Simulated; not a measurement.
# B2W: field gradients at two levels of theory

Cell: a Materials Project structure (computed, not necessarily an observed phase), atoms as given.

```cif
data_B2W
_symmetry_space_group_name_H-M 'P6_3/mmc'
_symmetry_Int_Tables_number 194
_cell_length_a 3.0152
_cell_length_b 3.0152
_cell_length_c 13.9567
_cell_angle_alpha 90.000
_cell_angle_beta 90.000
_cell_angle_gamma 120.000
loop_
_atom_site_label
_atom_site_type_symbol
_atom_site_symmetry_multiplicity
_atom_site_Wyckoff_symbol
_atom_site_fract_x
_atom_site_fract_y
_atom_site_fract_z
B1 B 4 f 0.3333 0.6667 0.5233
B3 B 2 b 0.0000 0.0000 0.2500
B5 B 2 d 0.6667 0.3333 0.2500
W W 4 f 0.3333 0.6667 0.1356
```

One atom of each set is listed.

First run. The numbers come from a DFT calculation (PBE, plane waves and PAW, scalar-relativistic, 420 eV cutoff, Γ-centred 13×13×3 k-points, Fermi–Dirac smearing 0.05 eV).

| site | V_zz (10²¹ V/m²) | η |
| --- | --- | --- |
| B1 | -0.72 | 0.00 |
| B3 | 0.017 | 0.00 |
| B5 | 0.16 | 0.00 |
| W | -10.60 | 0.00 |

Second run. The same atoms and settings, except that spin–orbit coupling is included (fully relativistic PAW files).

(1) What does the second run give?

## Answers

(1) 

| site | V_zz | η | change of V_zz |
| --- | --- | --- | --- |
| B1 | -0.69 | 0.00 | +0.03 |
| B3 | 0.027 | 0.00 | +0.01 |
| B5 | 0.17 | 0.00 | +0.01 |
| W | -10.37 | 0.00 | +0.23 |

The largest change of V_zz is on W, from -10.60 to -10.37. In per cent, |V_zz| changes by -2 on W (all sites that start above 2).

With no gap above 0.1 eV, as in a metal, the gradients converge slowly in k; expect changes of a tenth or more on a denser mesh.
For the first run: At this cell the principal stresses reach 5 GPa in size with PBE, which can matter for small gradients.

Run times: of two timed runs behind this (inputs of 12 atoms), the shorter took 23 s of wall time and the longer 3.1 min, on one thread of Arm Neoverse V1. Launch command: `dft run input.yaml --threads 1 --pin off --max-ram 2560MiB --backend cpu --events-out ev --progress --plain --runs-dir out`. The hosts were shared with other jobs. The program was a development build.
